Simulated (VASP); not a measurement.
Wanted: the native input for a VASP 6.6.1 run.

* Task: single point
* Functional: PBE
* Dispersion: D3(BJ)
* Potentials or basis: VASP PAW PBE potentials, release 64 (B, Br)
* Cutoff: 520 eV
* k mesh: 3 × 3 × 4
* Occupations: gaussian, width 0.1 eV
* Spin: no spin polarisation
* Dipole correction: no
* Further INCAR settings: ALGO = Fast; EDIFF = 1e-06; NBANDS = 34

The structure of BBr3 lies in POSCAR:

```
BBr3
1.0
    6.4304001054      0.0000000000      0.0000000000
   -3.2152000527      5.5688898478      0.0000000000
    0.0000000000      0.0000000000      6.8466000000
B Br
2 6
Direct
    0.3333333333      0.6666666667      0.2500000000
    0.6666666667      0.3333333333      0.7500000000
    0.0471500000      0.3631400000      0.2500000000
    0.6840100000      0.0471500000      0.7500000000
    0.6368600000      0.6840100000      0.2500000000
    0.9528500000      0.6368600000      0.7500000000
    0.3159900000      0.9528500000      0.2500000000
    0.3631400000      0.3159900000      0.7500000000
```

The input as run:

INCAR

```
SYSTEM = BBr3
  PREC = Accurate
  ENCUT = 520
  EDIFF = 1E-6
  ISMEAR = 0
  SIGMA = 0.1
  LREAL = .FALSE.
  LASPH = .TRUE.
  NELM = 100
  ALGO = Fast
  ISIF = 2
  LWAVE = .FALSE.
  LCHARG = .TRUE.
  GGA = PE
  IVDW = 12
  LELF = .TRUE.
  LVHAR = .TRUE.
  NBANDS = 34
```

KPOINTS

```
Automatic mesh
0
G
  3 3 4
  0 0 0
```

Potentials or basis: VASP PAW PBE potentials, release 64 (B, Br).

Launch:

```sh
$ cat potpaw_PBE.64/B/POTCAR potpaw_PBE.64/Br/POTCAR > POTCAR
$ mpirun -np 1 vasp_std > vasp.out
```

Results of the run:

```yaml
Pressure: 0.5 GPa
Largest_force: 0.164 eV/Å
Band_gap_on_the_k_mesh: 3.60 eV, indirect (least direct gap 3.93 eV)
Dispersion_energy_per_atom: -0.175 eV
```

Caveat: an odd mesh through Γ misses points on the zone boundary, where band edges often lie.

Run time: 53 s on 1 thread of Intel(R) Xeon(R) 6975P-C (Granite Rapids) (shared host), peak memory 0.36 GiB.
